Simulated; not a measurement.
BaS, DFT, r2SCAN, all-electron LAPW, scalar-relativistic, run on 1 thread of AMD EPYC 9R45 96-Core Processor (Zen 5) on a shared host.

The cell is COD entry 9008600, as deposited and not checked against the literature; nothing was relaxed.

Command: `dft run input.yaml --threads 1 --pin off --max-ram 2048MiB --backend cpu --events-out ev --progress --plain --runs-dir out`

```yaml
crystal:
  lattice:
    - [0.0, 3.19375, 3.19375]
    - [3.19375, 0.0, 3.19375]
    - [3.19375, 3.19375, 0.0]
  atoms:
    - { symbol: Ba, position: [0.0, 0.0, 0.0] }
    - { symbol: S, position: [0.5, 0.5, 0.5] }
kpoints:
  mp_grid: { grid: [7, 7, 7] }
  band_path:
    path:
      - [0.0, 0.0, 0.0]
      - [0.5, 0.0, 0.5]
      - [0.625, 0.25, 0.625]
      - [0.375, 0.375, 0.75]
      - [0.0, 0.0, 0.0]
      - [0.5, 0.5, 0.5]
      - [0.5, 0.25, 0.75]
      - [0.5, 0.0, 0.5]
    npoints: 5
scf:
  occupations: { method: fermi_dirac, width: 0.01 }
hamiltonian:
  xc: r2scan
  pseudopotentials: { kind: all_electron, lapw: { basis_error: 0.00025 } }
output:
  forces: true
  stress: true
  eigenvalues: true
```

Q: How large is the problem that the program sets up?

A: 20 irreducible k-points, 339 plane waves at Γ, 26 bands.

Q: Estimate the wall time and the peak memory.

A: 6.7 s of wall time for 9 SCF iterations, with a peak of 0.39 GiB. Times on shared machines scatter by tens of per cent.
